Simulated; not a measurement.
**ZnS with Br replacing S — gradients around a point defect**

Defect: Br replacing S, cell charge +1, 48 atoms; a supercell of ZnS (wurtzite type, P6_3mc) built from a structure deposited in the COD, with the ions relaxed around the defect (PBE).

```cif
data_structure
_symmetry_space_group_name_H-M 'P 1'
_symmetry_Int_Tables_number 1
_cell_length_a 7.6220
_cell_length_b 11.4330
_cell_length_c 12.4680
_cell_angle_alpha 90.000
_cell_angle_beta 90.000
_cell_angle_gamma 120.000
_cell_volume 940.93
loop_
_atom_site_label
_atom_site_type_symbol
_atom_site_fract_x
_atom_site_fract_y
_atom_site_fract_z
_atom_site_occupancy
Zn1 Zn 0.16673 0.22243 0.97650 1
Zn2 Zn 0.16654 0.22235 0.50289 1
Zn3 Zn 0.16599 0.55618 0.00089 1
Zn4 Zn 0.16607 0.55703 0.50445 1
Zn5 Zn 0.16537 0.88746 0.00071 1
Zn6 Zn 0.16544 0.88681 0.50425 1
Zn7 Zn 0.66800 0.22387 0.00022 1
Zn8 Zn 0.66777 0.22364 0.50503 1
Zn9 Zn 0.66864 0.55633 0.00140 1
Zn10 Zn 0.66935 0.55690 0.50462 1
Zn11 Zn 0.66562 0.88710 0.00146 1
Zn12 Zn 0.66444 0.88653 0.50415 1
Zn13 Zn 0.34946 0.09871 0.26019 1
Zn14 Zn 0.33368 0.11004 0.74986 1
Zn15 Zn 0.35483 0.47217 0.26109 1
Zn16 Zn 0.33466 0.44616 0.75002 1
Zn17 Zn 0.32990 0.77556 0.25290 1
Zn18 Zn 0.33328 0.77775 0.75266 1
Zn19 Zn 0.79728 0.09746 0.26008 1
Zn20 Zn 0.83113 0.10977 0.74999 1
Zn21 Zn 0.83353 0.44518 0.25657 1
Zn22 Zn 0.83374 0.44496 0.75253 1
Zn23 Zn 0.83560 0.77870 0.25480 1
Zn24 Zn 0.83349 0.77798 0.75247 1
Br25 Br 0.16719 0.22315 0.18879 1
S26 S 0.16659 0.22231 0.69002 1
S27 S 0.16295 0.55485 0.18867 1
S28 S 0.16622 0.55606 0.69058 1
S29 S 0.16543 0.88722 0.18847 1
S30 S 0.16616 0.88804 0.69038 1
S31 S 0.66857 0.22456 0.18854 1
S32 S 0.66734 0.22298 0.69079 1
S33 S 0.67150 0.55713 0.18918 1
S34 S 0.66795 0.55610 0.69072 1
S35 S 0.66381 0.88534 0.18915 1
S36 S 0.66574 0.88784 0.69030 1
S37 S 0.33362 0.11055 0.44257 1
S38 S 0.33550 0.10941 0.93833 1
S39 S 0.33421 0.44559 0.44300 1
S40 S 0.33616 0.44785 0.93849 1
S41 S 0.33312 0.77774 0.43941 1
S42 S 0.33346 0.77781 0.93992 1
S43 S 0.83180 0.11030 0.44249 1
S44 S 0.82840 0.10905 0.93854 1
S45 S 0.83332 0.44448 0.44152 1
S46 S 0.83355 0.44478 0.94006 1
S47 S 0.83355 0.77798 0.44052 1
S48 S 0.83335 0.77784 0.93987 1
```

Sites (sets of like atoms) are named by element and the number of their first atom in this list.

The defect sits at fractional position (0.1672, 0.2231, 0.1888).

Level of theory: DFT, PBE, plane waves and PAW, scalar-relativistic, 420 eV cutoff, Γ-centred 3×2×2 k-points, Fermi–Dirac smearing 0.01 eV, cell charge +1.

V_zz is the principal component of the electric field gradient with the largest magnitude, η = (V_xx − V_yy)/V_zz and C_Q = eQV_zz/h.

Moments used: Q(79Br) = 308.7 mb; Q(67Zn) = 122.0 mb; Q(33S) = -69.40 mb.

The last gradient column comes from a run on the pure host: its own cell of 4 atoms at the same lattice, PBE, 10×10×6 k-points, ions relaxed with PBE. Small differences can come from the two k-meshes.

Task: List the sites by distance from the defect with their parameters.

Result: The run is not spin-polarised.

```tsv
site	atoms alike	distance (Å)	to the next image (Å)	V_zz (10²¹ V/m²)	η	C_Q (MHz)	V_zz (η) in the pure host
Br	1	0.00	7.62	-0.93	0.29	-6.91	S 0.19 (0.00)
Zn13	1	2.59	5.73	8.63	0.10	25.5	0.022 (0.00)
Zn19	1	2.60	5.73	8.69	0.10	25.6	0.022 (0.00)
Zn15	1	2.63	7.73	9.40	0.03	27.7	0.022 (0.00)
Zn1	1	2.65	8.07	9.73	0.01	28.7	0.022 (0.00)
S31	1	3.81	3.81	1.70	0.30	-2.85	0.19 (0.00)
S27	1	3.81	6.57	1.27	0.33	-2.14	0.19 (0.00)
S33	1	3.83	6.58	1.27	0.32	-2.13	0.19 (0.00)
S40	1	3.83	8.50	1.43	0.13	-2.40	0.19 (0.00)
S36	1	7.30	7.33	0.31	0.59	-0.516	0.19 (0.00)
Zn18	1	7.96	7.97	0.18	0.23	0.533	0.022 (0.00)
```

The nearest sites are listed, then the nearest (where missing) and the farthest of each element: 11 of 48 sites, with |V_zz| up to 1.69 on the others.

Against the pure host, among the host's own atoms, the gradient tensor moves most on Zn1 at 2.65 Å, by 9.71 along its most changed direction (V_zz from 0.022 to 9.73); on Zn18, the farthest listed (7.96 Å), it moves by 0.16. On S31, S27, S33 and S40 the largest value lies along another axis than in the host, so the two V_zz can't be compared directly.

The impurity has 4 Zn at 2.59–2.65 Å.

The defect repeats with the cell of 48 atoms, so it feels its images. S31, S36 and Zn18 lie about as near to a second image as to the first, so V_zz and η there (zeros too) aren't those beside a lone defect. The shape of the repeated cell lowers the symmetry of the defect's site from 3m to 1, so η and the spread among like neighbours partly reflect the cell. A uniform background compensates the cell's charge.

The relaxation (5 steps) took 7.4 min of wall time (29 min of CPU time) and 5.7 GiB at its peak, on 4 threads of Arm Neoverse V1 (aarch64; 8 cores open to the job, memory cap 8.0 GiB, no GPU), a shared host with a load of 0.5 a core.
